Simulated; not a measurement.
The cell is CsNbN2 (Fd-3m) from a database of computed structures; cell and atoms were relaxed with r2SCAN. Around Cs lie 12 N at 3.69 Å and 4 Cs at 3.85 Å and 4 Nb at 3.85 Å; around Nb lie 4 N at 1.93 Å and 4 Cs at 3.85 Å; around N lie 2 Nb at 1.93 Å and 6 Cs at 3.69 Å.

Space group Fd-3m:1 (No. 227). a = 8.894 Å, b = 8.894 Å, c = 8.894 Å, α = 90.00°, β = 90.00°, γ = 90.00°
```
atom  site  symmetry       x       y       z
  Cs    8b      -43m  0.2500  0.7500  0.2500
  Nb    8a      -43m  0.2500  0.2500  0.2500
   N   16c      .-3m  0.1250  0.1250  0.1250
```

3 runs of a plane-wave code on this cell differ in the functional (and in the settings that go with it). Levels are in eV from each run's valence top; v1 is the last filled band, c1 the first empty one.

Run A, mean stress -1.0 GPa (compression positive):
```tsv
point	v5	v3	v1	c1	c2	c3
Γ	-1.40	-0.01	-0.01	2.57	2.57	3.44
X	-2.65	-2.00	-0.56	3.84	3.84	5.16
U	-2.42	-1.68	-0.53	3.64	4.56	5.00
```

Run B, mean stress 0.0 GPa (compression positive):
```tsv
point	v5	v3	v1	c1	c2	c3
Γ	-1.18	-0.01	-0.01	2.01	2.01	2.89
X	-2.43	-1.82	-0.47	3.27	3.27	4.59
U	-2.20	-1.54	-0.46	3.08	3.97	4.41
```

Run C, mean stress +1.7 GPa (compression positive):
```tsv
point	v5	v3	v1	c1	c2	c3
Γ	-1.15	-0.01	-0.01	1.70	1.70	2.58
X	-2.39	-1.78	-0.46	2.90	2.90	4.15
U	-2.16	-1.52	-0.45	2.73	3.57	4.00
```

Task: Match the runs to PBE, r2SCAN, HSE06.

Result: A is HSE06, B is r2SCAN, C is PBE. In order of the gap: PBE 1.70, r2SCAN 2.01, HSE06 2.57 eV. The stress vanishes for r2SCAN, which relaxed the cell.

Spin-unpolarised throughout; all numbers are computed.

Spin-orbit coupling is left out.

The program warns that its thresholds are loose for a hybrid's stress.

The meshes of the hybrids are coarse, so their gaps aren't converged to the digits shown.

Wall-clock times with 8 atoms in the input: PBE relaxation, 3 s; PBE band structure, 4.6 s; r2SCAN single point, 5.6 s; r2SCAN relaxation, 8.3 s; HSE06 single point, 2.1 min. They ran on 4 threads of Arm Neoverse V1. Launch command: `dft run input.yaml --threads 4 --pin off --max-ram 5529MiB --backend cpu --events-out ev --progress --plain --runs-dir out`. Each time covers all that its run computed. The hosts were shared, so the times are rough. The program was a development build.
